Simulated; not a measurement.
# Collinear states of Mn3AlN

Method: DFT r2SCAN, scalar-relativistic, plane waves, PAW.

```cif
data_structure
_symmetry_space_group_name_H-M 'P 1'
_symmetry_Int_Tables_number 1
_cell_length_a 3.7696
_cell_length_b 3.7696
_cell_length_c 3.7696
_cell_angle_alpha 90.000
_cell_angle_beta 90.000
_cell_angle_gamma 90.000
_cell_volume 53.57
loop_
_atom_site_label
_atom_site_type_symbol
_atom_site_fract_x
_atom_site_fract_y
_atom_site_fract_z
_atom_site_occupancy
Mn1 Mn 0.50000 0.00000 0.00000 1
Mn2 Mn 0.00000 0.50000 0.00000 1
Mn3 Mn 0.00000 0.00000 0.50000 1
Al1 Al 0.50000 0.50000 0.50000 1
N1 N 0.00000 0.00000 0.00000 1
```

* plane-wave cutoff: 500 eV
* Γ-centred k-mesh: 10×10×10
* occupation rule: Gaussian smearing, 0.1 eV
* list of starting moments (μB, in atom order): 4 4 4 0 0
* check for lower electronic states after the SCF: off

All runs keep this geometry, which isn't relaxed for the lowest state (largest force there 0.000 eV/Å, pressure 18.5 GPa) and needn't be a stable compound; relaxing each order would shift the differences by some 100 meV/atom, going by the pressures and a bulk modulus of about 150 GPa. A propagation vector, in units of the reciprocal vectors, doubles the cell, which takes an equally dense mesh. r2SCAN tends to overstate moments in metals, so a weak moment here may be absent in the real material. Site moments are spin moments in atom-centred spheres that scale with the neighbour distance. The states are those that the runs reached from these starts; a lower one can exist.

Task: Order the starts by the energy of the state that they reach, lowest first.
A. no spin
B. antiferromagnetic, doubled cell, propagation vector (1/2, 1/2, 1/2)
C. ferromagnetic

Result: B (0.00 meV/atom), C (30.6 meV/atom), A (278 meV/atom).

```json
{"start": "no spin", "ends": "non-magnetic", "energy above lowest (meV/atom)": "278", "site moments (μB)": "none over 0.05", "gap on mesh (eV)": "metal", "P (GPa)": "-9.5"}
{"start": "ferromagnetic", "ends": "ferromagnetic", "energy above lowest (meV/atom)": "30.6", "site moments (μB)": "Mn +2.51 (×3), Al -0.19, N -0.05", "gap on mesh (eV)": "metal", "P (GPa)": "22.9"}
{"start": "antiferromagnetic, doubled cell, propagation vector (1/2, 1/2, 1/2)", "ends": "antiferromagnetic", "energy above lowest (meV/atom)": "0.00", "site moments (μB)": "Mn +2.32 (×3), Mn -2.32 (×3)", "gap on mesh (eV)": "metal", "P (GPa)": "18.5"}
```

Cost: 3 runs of about 2.9 core-minutes in all, on Arm Neoverse V2 (shared hosts).